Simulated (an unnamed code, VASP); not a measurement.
# Two plane-wave programs on InAs

```
CELL_PARAMETERS angstrom
4.22339 0.00000 0.00000
-2.11169 3.65756 0.00000
0.00000 0.00000 6.94408
ATOMIC_POSITIONS crystal
In 0.33333 0.66667 0.00059
In 0.66667 0.33333 0.50059
As 0.33333 0.66667 0.37491
As 0.66667 0.33333 0.87491
```

Change from the starting cell: volume scaled by 0.94.

Alike in both runs: task single point; functional PBE; k mesh 7 × 7 × 4; occupations fermi-dirac, width 0.05 eV; no spin polarisation.

|  | VASP | unnamed code |
| --- | --- | --- |
| version | VASP 6.6.1 | unnamed code |
| potentials or method | VASP PAW PBE potentials, release 64 (In_d, As) | unnamed-code PAW |
| plane-wave cutoff (eV) | 520 | 420 |
| valence electrons in the cell | 36 | 56 |

The unnamed code gave:

| Property | Result |
| --- | --- |
| gap on the k mesh at the Fermi level (eV) | none |
| pressure (GPa) | 6.0 |
| rms of the force components (eV/Å) | 0.014 |

Task: What did VASP give for the same quantities?

Result: gap on the k mesh at the Fermi level (eV): none; pressure (GPa): 6.1; rms of the force components (eV/Å): 0.014.

Atom by atom the forces differ by 0.000 eV/Å (rms over components). A gap of «none» marks a metal or a gap that the smearing closes. The functional is the same, so the differences come from potentials, cutoffs and numerics. The two sets of potentials don't hold the same shells in valence.

How long it took:

- unnamed code: 7.2 s of wall time on 1 thread of an Intel Xeon at 2.3 GHz, started by `dft run input.yaml --threads 1 --pin off --max-ram 3584MiB --backend cpu --events-out ev --progress --plain --runs-dir out`.

Each run was timed once on a host shared with other jobs, which can slow it. A time includes anything else that the run computed. The unnamed code was a development build. These times show the scale of the cost.
